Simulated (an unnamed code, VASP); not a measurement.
One calculation of AlAu2, two programs

```
Au Al
1.0
    -1.67151    1.67151    4.39908
     1.67151   -1.67151    4.39908
     1.67151    1.67151   -4.39908
Au Al
2 1
Direct
  0.34373 0.34373 0.00000
  0.65627 0.65627 0.00000
  0.00000 0.00000 0.00000
```

The cell comes from a database or a generator and needn't be the stable form of this composition.

Alike in both runs: task single point; functional PBEsol; k mesh 11 × 11 × 11; occupations fermi-dirac, width 0.05 eV; no spin polarisation.

|  | VASP | unnamed code |
| --- | --- | --- |
| version | VASP 6.6.1 | unnamed code |
| potentials or method | VASP PAW PBE potentials, release 64 (Au, Al) | unnamed-code PAW |
| plane-wave cutoff (eV) | 520 | 420 |
| valence electrons in the cell | 25 | 41 |

VASP gave:

* gap on the k mesh at the Fermi level (eV): none
* pressure (GPa): -2.5
* largest component of the traceless stress (GPa): 0.02
* rms of the force components (eV/Å): 0.026

Problem. What did the unnamed code give for the same quantities?

Solution. gap on the k mesh at the Fermi level (eV): none; pressure (GPa): -2.3; largest component of the traceless stress (GPa): 0.06; rms of the force components (eV/Å): 0.026.

Atom by atom the forces differ by 0.000 eV/Å (rms over components). A gap of «none» marks a metal or a gap that the smearing closes. The two sets of potentials don't hold the same shells in valence.

Caveats: the PAW data sets were made with another functional, which shifts forces and pressure a little (VASP); the PAW data sets come from PBE, with cores solved anew for the run's functional, which leaves a small shift of forces and pressure (unnamed code). Spin-orbit coupling is left out, which matters for the levels of Au.

Cost of the runs:

|  | VASP | unnamed code |
| --- | --- | --- |
| wall time | not given | 3.4 s |
| run on | 1 core | 2 threads |
| processor | Intel Xeon Platinum 8259CL (Skylake/Cascade Lake) | AMD EPYC 7R43 (Zen 3) |
| launch command | `mpirun -np 1 vasp_std > vasp.out` | `dft run input.yaml --threads 2 --pin off --max-ram 5632MiB --backend cpu --events-out ev --progress --plain --runs-dir out` |

Each run was timed once on a shared host, so it is rough. A run may also have computed things that aren't shown. The unnamed code was a development build. These times show the scale of the cost.
